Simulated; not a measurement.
## YbZn, relaxation

The command:

```bash
dft run input.yaml --threads 2 --pin off --max-ram 2560MiB --backend cpu --events-out ev --progress --plain --runs-dir out
```

The input file (plane waves):

```yaml
crystal:
  lattice:
    - [3.687233, 0.0, 0.0]
    - [0.0, 3.687233, 0.0]
    - [0.0, 0.0, 3.687233]
  atoms:
    - { symbol: Zn, position: [0.5, 0.5, 0.5] }
    - { symbol: Yb, position: [0.0, 0.0, 0.0] }
kpoints:
  mp_grid: { grid: [6, 6, 6], shift: [0, 0, 0] }
magnetization:
  spin_polarized: false
scf:
  occupations: { method: fermi_dirac }
  lower_state_search: "off"
hamiltonian:
  pseudopotentials: { kind: paw }
  xc: pbe
basis:
  ecutwfc: 420
  fft_grid_basis: typed
relax:
  max_steps: 60
  cell: { p_target: 20.0 }
  f_tol: 0.03
output:
  forces: true
  stress: true
  eigenvalues: true
  bader: true
  populations: true
  elf: true
  write_potential: true
  volumetric_format: npy
  dos:
    e_range: [-12, 8]
    de: 0.05
    projected: { site_lists: { Yb: [Yb], Zn: [Zn] } }
  write_density: true
checkpoint:
  read: saved_state
```

Origin of the cell: a database entry, scaled a little.

The smearing width isn't typed, so it takes its default of 0.1 eV.

The saved state is a converged single point of the same cell.

Steps («new basis» is an SCF on plane waves selected anew at the same cell):

| step | ΔH (meV/atom) | max force component (eV/Å) | P (GPa) | volume (Å³) | SCF iterations | step was |
| --- | --- | --- | --- | --- | --- | --- |
| 1 | 0.0 | 0.000 | -2.86 | 50.13 | 9 | accepted |
| 2 | -439.7 | 0.000 | 3.48 | 43.15 | 8 | accepted |
| 3 | -656.1 | 0.000 | 16.26 | 36.85 | 9 | accepted |
| 4 | -663.0 | 0.000 | 21.13 | 35.34 | 7 | accepted |
| 5 | -663.5 | 0.000 | 20.01 | 35.67 | 6 | accepted |
| 6 | -662.3 | 0.000 | 19.95 | 35.67 | 8 | new basis |
| 7 | -662.3 | 0.000 | 20.00 | 35.65 | 6 | accepted |
| 8 | -662.3 | 0.000 | 20.00 | 35.65 | 6 | new basis |

Before:

Space group Pm-3m (No. 221); the run's cell has a = 3.687 Å, b = 3.687 Å, c = 3.687 Å, α = 90.00°, β = 90.00°, γ = 90.00°. Shortest distances: Yb–Zn 3.19 Å.

The relaxed structure.

Space group Pm-3m (No. 221); the run's cell has a = 3.291 Å, b = 3.291 Å, c = 3.291 Å, α = 90.00°, β = 90.00°, γ = 90.00°. Shortest distances: Yb–Zn 2.85 Å, Zn–Zn 3.29 Å, Yb–Yb 3.29 Å.

```xyz
2
Lattice="3.2912 0.0000 0.0000 0.0000 3.2912 0.0000 0.0000 0.0000 3.2912" Properties=species:S:1:pos:R:3 pbc="T T T"
Zn    1.6456    1.6456    1.6456
Yb    0.0000    0.0000    0.0000
```

| Item | Value |
| --- | --- |
| Enthalpy lowered by | 662.3 meV/atom |
| Volume change | -28.88 % |
| Final pressure | 20.00 GPa |
| Relaxation steps listed | 8 |

Caveats: f shells without a U or exact exchange are poorly placed; no spin polarisation, so a magnetic state may lie lower; no spin-orbit coupling, though heavy elements are present; the k mesh is coarse if the cell is a metal; the relaxation held the start's symmetry, so the end may be a saddle point.

Time: 11 s on 2 threads of Intel(R) Xeon(R) Platinum 8375C CPU @ 2.90GHz (Ice Lake), with other jobs on the host, peak memory 0.42 GiB, from a saved density.
